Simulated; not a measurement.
**Notes on MgCl2**

```
Cl Mg
1.0
     3.61194    0.00000    0.00000
    -1.80597    3.12803    0.00000
     0.00000    0.00000    5.87969
Cl Mg
2 1
Cartesian
  -0.0002 2.0855 1.3523
  1.8061 1.0426 4.5274
  0.0000 0.0000 0.0000
```

The numbers come from plane-wave PAW DFT: r2SCAN, no spin polarisation, 500 eV, 8×8×5 Γ-centred k points, cold occupations (width 0.0109 eV). Nothing was relaxed.

Q: Which orbitals make up the band edges?

A: Within 0.7 eV of the edges, the states project mainly on Cl p (99 %) below the gap and on Mg s (66 %) and Cl s (18 %) above it.

Q: What is the band gap?

A: The gap is 6.53 eV, direct at the points sampled.

Q: What do density and ELF say about some of the short contacts?

A: Cl–Mg at 2.49 Å: least valence density 0.18 e/Å³ and ELF 0.04 there, a closed-shell (ionic or weak) contact. Both are smooth PAW fields, read partly inside the augmentation spheres.

Q: What does the stress say?

A: The pressure is 1.4 GPa (compression positive), so with the atoms held at these fractions the cell would first expand.

Origin: a database entry at a rescaled volume.

Time and hardware: the run behind this (3 atoms in its input) took 23 s on one thread (processor not recorded). The program was a development build.
